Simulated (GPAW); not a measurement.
Runs of GPAW 26.7.0 on ZrSiS. It takes space group P4/nmm (No. 129, tetragonal). Conventional cell: a = 3.544 Å, b = 3.544 Å, c = 8.055 Å, α = 90.00°, β = 90.00°, γ = 90.00°. Around Zr (site symmetry 4mm) lie 5 S at 2.65 to 2.82 Å and 4 Si at 2.82 Å. S (site symmetry 4mm) has 5 Zr at 2.65 to 2.82 Å as nearest neighbours. Si (site symmetry -4m2) is surrounded by 4 Si at 2.51 Å and 4 Zr at 2.82 Å. 

```csv
task,level,potentials or basis,spin,cell,band path,band points,spin axis theta (degrees),spin axis phi (degrees),optimizer,gap on the mesh (eV),pressure (GPa),relaxed volume (Å³/atom),largest force (eV/Å)
band structure,r2SCAN,"GPAW PAW data sets (gpaw-data 1.2.1), pw","SOC, no magnetisation",as given,"GXMGZRAZ,XR,MA",60,90,45,-,-,1.7,-,0.36
band structure,PBEsol,"PAW data sets generated in the run's folder for this functional, pw","SOC, no magnetisation",as given,"GXMGZRAZ,XR,MA",100,0,0,-,-,-2.5,-,(b)
relaxation of cell and atoms,PBEsol+D3(BJ),"PAW data sets generated in the run's folder for this functional, pw",off,relaxed,-,-,-,-,BFGS,none,0.1,16.02,0.01
relaxation of cell and atoms,BP86+D4,"PAW data sets generated in the run's folder for this functional, pw",off,relaxed,-,-,-,-,LBFGS,none,0.0,(a),-
```

Alike in all rows: k mesh 5 × 5 × 2; cutoff (eV) 600; smearing fermi-dirac 0.05 eV; the mesh is coarse, so values aren't converged.

**Question.** Fill in the values left out.

**Answer.** (a) 16.52; (b) 0.22.

Caveats: all runs use coarse meshes; spin-orbit coupling was added after a scalar SCF, so levels and gaps hold it while energy, forces, pressure and moments don't (some runs); this program's spin-orbit splittings come out too wide for heavy elements (some runs); the real-space grid changes only in steps as the cell moves (some runs); pairwise dispersion overbinds metals, which lowers pressure and volume (some runs); the PAW data sets were made with another functional, which shifts forces and pressure a little (some runs).

A k mesh can miss the band edges, and rows without SOC leave out spin-orbit coupling on Zr.

A gap of «none» marks a metal or a gap under the smearing width.

Runs at the PBE level aren't shown here.

Wall time of the runs with 6 atoms in the input: BP86+D4 cell relaxation, 3.3 min; PBEsol+D3(BJ) cell relaxation, 3.6 min; PBEsol band structure, 5.4 min; r2SCAN band structure, 9.3 min. They ran on one thread of Arm Neoverse V1. Each time covers all that its run computed. The hosts were shared with other jobs.
